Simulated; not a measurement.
KOH (P2_1) from a database structure, relaxed with r2SCAN in a plane-wave code: the symmetry is P2_1 (No. 4, monoclinic); conventional cell a = 3.922 Å, b = 3.964 Å, c = 5.589 Å, β = 110.4°, 13.57 Å³ an atom. K has 5 O at 2.67–2.87 Å and 4 H at 2.67–2.74 Å; H has 1 O at 0.97 Å and 4 K at 2.67–2.74 Å; O has 1 H at 0.97 Å and 5 K at 2.67–2.87 Å. The primitive cell holds 6 atoms in 81.44 Å³. No spin polarisation and no zero-point or thermal motion.

Computed values: PBE gives a gap of 3.96 eV and PBE0 (25 % exact exchange) 6.36 eV; one over PBE's mean ε∞ is 0.404. HSE06 (4×4×4) gives a least gap of 5.61 eV, with the direct gap within 0.05 eV of it. PBEsol's static dielectric constant, on its own cell and averaged over directions, is 8.5.

Question: Taking the gap as linear in the share of unscreened exchange, estimate the gap of the hybrid whose share is 1/ε∞.

Answer: The slope is (6.36 − 3.96)/0.25 = 9.60 eV per unit share, so E_g ≈ 3.96 + 9.60 × 0.404 = 7.84 eV. The run with that share gives 7.88 eV (4×4×4 mesh), +0.05 eV from the straight line.

Question: At what wavelength does absorption set in by HSE06, excitons left aside?

Answer: λ = 1239.84 eV nm/E: 221 nm for the least gap. That lies in the ultraviolet, so by this gap the crystal is transparent to visible light.

Question: As a gate dielectric 5 nm thick, what equivalent oxide thickness and capacitance would it have, with 3.9 for amorphous SiO₂?

Answer: EOT = t × 3.9/κ = 5 × 3.9/8.5 = 2.29 nm; C/A = ε₀κ/t = 8.854 × 8.5/5 = 15.1 fF/µm². This takes the ideal crystal's mean κ, without interface layers; the tensor is anisotropic (8.2, 8.4, 9.0), so an oriented film differs.

The meshes of the hybrids are coarse, so their gaps aren't converged to the digits shown.

Timing: 10 timed runs behind this took 10 s to 2 min of wall time each (median 90 s), on 4 threads of Arm Neoverse N1. Among them: PBE band structure (6 atoms), 14 s; PBEsol relaxation (6 atoms), 63 s; PBE0 single point (6 atoms), 90 s; PBE relaxation (6 atoms), 1.7 min; PBEsol phonon run, 1.7 min; r2SCAN relaxation (6 atoms), 2 min. The times give a sense of scale, and aren't a controlled comparison. The hosts were shared with other jobs. The program was a development build.
